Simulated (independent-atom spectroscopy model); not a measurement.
Simulated characterisation of ScPO₄

Density 3.706 g/cm³ (from a cell in the Crystallography Open Database); formula mass 140 g/mol; mass fractions Sc 32.1 %, P 22.1 %, O 45.7 %.

**Ion backscattering.** Calculated for a thin film: kinematic factor at the mean atomic weight, Rutherford cross section in the laboratory frame with L'Ecuyer screening, area = atoms × cross section. Energy loss, isotope splitting and nuclear resonances are left out, resolution is ideal, and atoms about as light as the ion give no peak.

Conditions: 2 MeV ⁴He ions, scattering angle 150°.

| energy (keV) | assignment | relative intensity | kinematic factor | cross section (b/sr) |
| --- | --- | --- | --- | --- |
| 770 | O | 52.7 | 0.3848 | 0.0850 |
| 1231 | P | 50.3 | 0.6156 | 0.325 |
| 1433 | Sc | 100.0 | 0.7166 | 0.645 |

**Neutron scattering length density.** Computed from tabulated neutron scattering lengths and cross sections; absorption goes as the wavelength, and magnetic scattering is left out.

Wavelength 1.798 Å.

```
Scattering length density                                : 6.45 × 10⁻⁶ Å⁻²
Critical q                                               : 0.0180 Å⁻¹
Absorption coefficient                                   : 0.441 cm⁻¹
Incoherent coefficient                                   : 0.0718 cm⁻¹
N × coherent cross section (no crystal structure)        : 0.626 cm⁻¹
1/e length, absorption and incoherent                    : 19.5 mm
X-ray scattering length density at Cu Kα (rₑNΣf₁, Henke) : 31.0 × 10⁻⁶ Å⁻²
```
